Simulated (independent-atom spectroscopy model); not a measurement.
**Photoelectron survey of Sr₂CaWO₆**

Material: Sr₂CaWO₆, density 5.714 g/cm³ (from a DFT-relaxed cell). Peak areas are calculated for a homogeneous solid (computed cross sections, dipole angular factors, TPP-2M paths, tabulated binding energies of the elements, no chemical shifts). The TPP-2M gap parameter is set to 0, which shortens the paths if the solid is an insulator. At this photon energy non-dipole terms are ignored and TPP-2M is extrapolated. Listed are full shells bound by more than 14 eV, with kinetic energy above 150 eV and area above 1 % of the strongest (a doublet is listed only if both partners pass the cuts on binding and kinetic energy, and then whole if its stronger partner passes 1 %); Auger lines and the 2s levels of N, O and F are left out, and shallow levels are bands in real solids.

Conditions: photon energy 5414.7 eV, 54.7° between source and analyser.

| binding energy (eV) | assignment | relative intensity |
| --- | --- | --- |
| 20.1 | Sr 4p3/2 | 2.3 |
| 21.6 | Sr 4p1/2 | 1.2 |
| 31.4 | W 4f7/2 | 2.7 |
| 33.6 | W 4f5/2 | 2.1 |
| 36.8 | W 5p3/2 | 3.9 |
| 38.9 | Sr 4s | 2.5 |
| 44.3 | Ca 3s | 1.0 |
| 45.3 | W 5p1/2 | 2.2 |
| 75.6 | W 5s | 2.2 |
| 134.2 | Sr 3d5/2 | 3.2 |
| 136.0 | Sr 3d3/2 | 2.3 |
| 243.5 | W 4d5/2 | 21.5 |
| 255.9 | W 4d3/2 | 15.9 |
| 270.0 | Sr 3p3/2 | 18.7 |
| 280.3 | Sr 3p1/2 | 10.2 |
| 346.2 | Ca 2p3/2 | 2.7 |
| 349.7 | Ca 2p1/2 | 1.4 |
| 358.7 | Sr 3s | 16.3 |
| 423.6 | W 4p3/2 | 24.8 |
| 438.4 | Ca 2s | 7.3 |
| 490.4 | W 4p1/2 | 13.4 |
| 532.0 | O 1s | 20.7 |
| 594.1 | W 4s | 11.1 |
| 1809.0 | W 3d5/2 | 90.7 |
| 1872.0 | W 3d3/2 | 65.8 |
| 1940.0 | Sr 2p3/2 | 100.0 |
| 2007.0 | Sr 2p1/2 | 54.0 |
| 2216.0 | Sr 2s | 64.0 |
| 2281.0 | W 3p3/2 | 75.0 |
| 2575.0 | W 3p1/2 | 35.9 |
| 2820.0 | W 3s | 24.0 |
| 4038.5 | Ca 1s | 39.2 |
